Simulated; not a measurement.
Density of states of NbRh3

```xyz
4
Lattice="3.8570 0.0000 0.0000 0.0000 3.8570 0.0000 0.0000 0.0000 3.8570" Properties=species:S:1:pos:R:3 pbc="T T T"
Nb    0.0000    0.0000    0.0000
Rh    0.0000    1.9285    1.9285
Rh    1.9285    0.0000    1.9285
Rh    1.9285    1.9285    0.0000
```

The cell comes from COD entry 1539040, which wasn't checked; take it as a given geometry.

Level of theory: DFT, LDA, all-electron LAPW, scalar-relativistic.

Sampling and basis: a Γ-centred 9×9×9 k mesh, Fermi–Dirac smearing of 0.05 eV, basis error target 0.5 meV/atom, no spin polarisation.

States per eV and cell, averaged over 0.6 eV, from -7.6 to 5.4 eV, with energies (bin centres) from the Fermi level; empty bins are left out. The partial columns, the largest 4 alone, are projections on Löwdin-orthogonalised atomic shells (those that the program's projection atoms carry: the occupied ones and, for some elements, an empty d or f shell; other empty shells have no column), summed over atoms of an element. Weights on diffuse s and p shells depend on that basis and aren't pure angular character.

```tsv
E (eV)	total	Rh 4d	Nb 4d	Rh 5s	Nb 5s
-7.4	0.09	0.00	0.00	0.05	0.02
-6.8	0.26	0.00	0.00	0.16	0.06
-6.2	0.53	0.08	0.04	0.27	0.10
-5.6	3.14	1.70	0.52	0.67	0.18
-5.0	7.27	5.01	1.13	0.76	0.26
-4.4	5.69	4.55	0.72	0.25	0.11
-3.8	5.04	4.18	0.63	0.12	0.03
-3.2	4.81	4.00	0.47	0.22	0.04
-2.6	7.06	5.77	0.77	0.34	0.06
-2.0	6.46	5.21	0.84	0.27	0.04
-1.4	6.06	5.06	0.64	0.17	0.06
-0.8	4.76	3.52	0.71	0.17	0.22
-0.2	2.51	1.90	0.32	0.09	0.11
0.4	2.51	2.14	0.25	0.04	0.03
1.0	2.94	1.13	1.63	0.10	0.02
1.6	5.26	1.82	3.01	0.19	0.06
2.2	4.53	1.83	2.16	0.38	0.06
2.8	2.15	0.65	0.87	0.42	0.06
3.4	1.60	0.39	0.65	0.36	0.05
4.0	0.73	0.12	0.22	0.20	0.02
4.6	0.44	0.06	0.10	0.07	0.03
5.2	0.89	0.10	0.16	0.14	0.15
```

(1) Which of the resolved shells contributes most within 0.3 eV of the Fermi level?

(2) Where is the centre of the filled Rh 4d states between -14 eV and the top of the filled states?

Results:

(1) Rh 4d, with 80 % of all states there; Nb 4d follows with 11 %.

(2) -2.95 eV from the Fermi level.

Run time: the run behind this (4 atoms in its input) took 2 min (wall time) on one thread of Arm Neoverse V2, with a peak memory of 0.6 GiB. Command: `dft run input.yaml --threads 1 --pin off --max-ram 4096MiB --backend cpu --events-out ev --progress --plain --runs-dir out`. The host was shared, so the time is rough. The program was a development build.
